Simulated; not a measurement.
Crystal: CaNi3.

```
Ni Ca
1.0
     2.48857    1.43678    7.99706
    -2.48857    1.43678    7.99706
     0.00000   -2.87355    7.99706
Ni Ca
9 3
Direct
  0.50000 0.50000 0.50000
  0.33253 0.33253 0.33253
  0.66747 0.66747 0.66747
  0.58020 0.08266 0.58020
  0.58020 0.58020 0.08266
  0.08266 0.58020 0.58020
  0.41980 0.91734 0.41980
  0.41980 0.41980 0.91734
  0.91734 0.41980 0.41980
  0.00000 0.00000 0.00000
  0.14031 0.14031 0.14031
  0.85969 0.85969 0.85969
```

The cell is a database's computed one.

Base run:

| Property | Result |
| --- | --- |
| Program | unnamed code |
| Functional | PBEsol |
| Potentials or basis | built-in PAW |
| Cutoff | 420 eV |
| Density cutoff | 1680 eV |
| k mesh | 6 × 6 × 6 |
| Occupations | fermi-dirac, width 0.05 eV |
| Spin | collinear spin, ferromagnetic start |
| Starting moments | [1.0, 1.0, 1.0, 1.0, 1.0, 1.0, 1.0, 1.0, 1.0, 0.0, 0.0, 0.0] μB |

Its results: band gap on the k mesh none (metal or under the smearing width); pressure -3.4 GPa; net moment 2.29 μB per cell; site moments Ni +0.17, +0.36, +0.29; Ca -0.02, -0.03 μB; largest force 0.079 eV/Å.

Problem. The run is repeated on the same cell with these changes: functional from PBEsol to r2SCAN; cutoff from 420 eV to 500 eV; density cutoff from 1680 eV to 2000 eV. What comes out?

Solution. Band gap on the k mesh none (metal or under the smearing width); pressure -1.1 GPa; net moment 3.34 μB per cell; site moments Ni +0.32, +0.54, +0.46; Ca -0.04, -0.06 μB; largest force 0.135 eV/Å.

Caveats: the PAW data sets come from PBE, with cores solved anew for the run's functional, which leaves a small shift of forces and pressure; the magnetic or orbital state may not be the lowest (some runs).

Not every run made on this cell is shown here.

Wall times with 12 atoms in the input: PBEsol band structure, 2.9 min; r2SCAN band structure, 4.2 min. They ran on 4 threads of Intel Xeon at 2.5 GHz (Skylake/Cascade Lake). Launch command: `dft run input.yaml --threads 4 --pin off --max-ram 11264MiB --backend cpu --events-out ev --progress --plain --runs-dir out`. The times give a sense of scale, and aren't a controlled comparison. The hosts were shared with other jobs. The program was a development build.
